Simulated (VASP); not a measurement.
# K₂S: band structure

K₂S, Fm-3m (no. 225), 3 atoms in the cell. PBEsol; PAW potentials K_sv, S (PBE set).

What the run is for: bands; k points a path segment: 32; Route: fixed density (ICHARG 11).

## Input

INCAR.step1:
```
SYSTEM = K2S
GGA      = PS             ! functional
ISMEAR   = 0              ! smearing method
SIGMA    = 0.03           ! smearing width, eV
LWAVE    = .FALSE.        ! write WAVECAR
LCHARG   = .TRUE.         ! write CHGCAR
NBANDS   = 35             ! bands
PREC     = Accurate       ! precision mode
LASPH    = .TRUE.         ! aspherical terms in the spheres
LREAL    = .FALSE.        ! projectors in reciprocal space
ALGO     = Normal         ! electronic algorithm
EDIFF    = 1E-7           ! SCF threshold, eV
NELM     = 120            ! most SCF steps
GGA_COMPAT= .FALSE.      
ENCUT    = 520            ! plane-wave cutoff, eV
EFERMI   = MIDGAP        
```

INCAR.step2, as INCAR.step1 but for:
```
- LCHARG = .TRUE.
+ LCHARG = .FALSE.
+ ICHARG = 11
```

KPOINTS.step1:
```
Automatic mesh
0
Gamma
  7 7 7
  0 0 0
```

KPOINTS.step2:
```
path GXWKGLUWLK,UX
32
line-mode
reciprocal
 0.0000000000  0.0000000000  0.0000000000  G
 0.5000000000  0.0000000000  0.5000000000  X

 0.5000000000  0.0000000000  0.5000000000  X
 0.5000000000  0.2500000000  0.7500000000  W

 0.5000000000  0.2500000000  0.7500000000  W
 0.3750000000  0.3750000000  0.7500000000  K

 0.3750000000  0.3750000000  0.7500000000  K
 0.0000000000  0.0000000000  0.0000000000  G

 0.0000000000  0.0000000000  0.0000000000  G
 0.5000000000  0.5000000000  0.5000000000  L

 0.5000000000  0.5000000000  0.5000000000  L
 0.6250000000  0.2500000000  0.6250000000  U

 0.6250000000  0.2500000000  0.6250000000  U
 0.5000000000  0.2500000000  0.7500000000  W

 0.5000000000  0.2500000000  0.7500000000  W
 0.5000000000  0.5000000000  0.5000000000  L

 0.5000000000  0.5000000000  0.5000000000  L
 0.3750000000  0.3750000000  0.7500000000  K

 0.6250000000  0.2500000000  0.6250000000  U
 0.5000000000  0.0000000000  0.5000000000  X
```

POSCAR:
```
K2S
1.0
    0.0000000000      3.7069394613      3.7069394613
    3.7069394613      0.0000000000      3.7069394613
    3.7069394613      3.7069394613      0.0000000000
K S
2 1
Direct
    0.2500000000      0.2500000000      0.2500000000
    0.7500000000      0.7500000000      0.7500000000
    0.0000000000      0.0000000000      0.0000000000
```

Commands (each step's output is kept before the next begins):
```
cat potpaw_PBE.64/K_sv/POTCAR potpaw_PBE.64/S/POTCAR > POTCAR
cp INCAR.step1 INCAR
cp KPOINTS.step1 KPOINTS
mpirun -np 1 vasp_std > vasp.out
cp INCAR.step2 INCAR
cp KPOINTS.step2 KPOINTS
mpirun -np 1 vasp_std > vasp.out
```

## Result

- Smallest gap over path and mesh (eV): 2.271
- Fermi level (eV): 0.671

Limits: PBEsol gaps are mostly well below measured ones.

VASP 6.6.1 took 383 s on 1 core (AMD EPYC 9R45 (Zen 5)), a shared host.
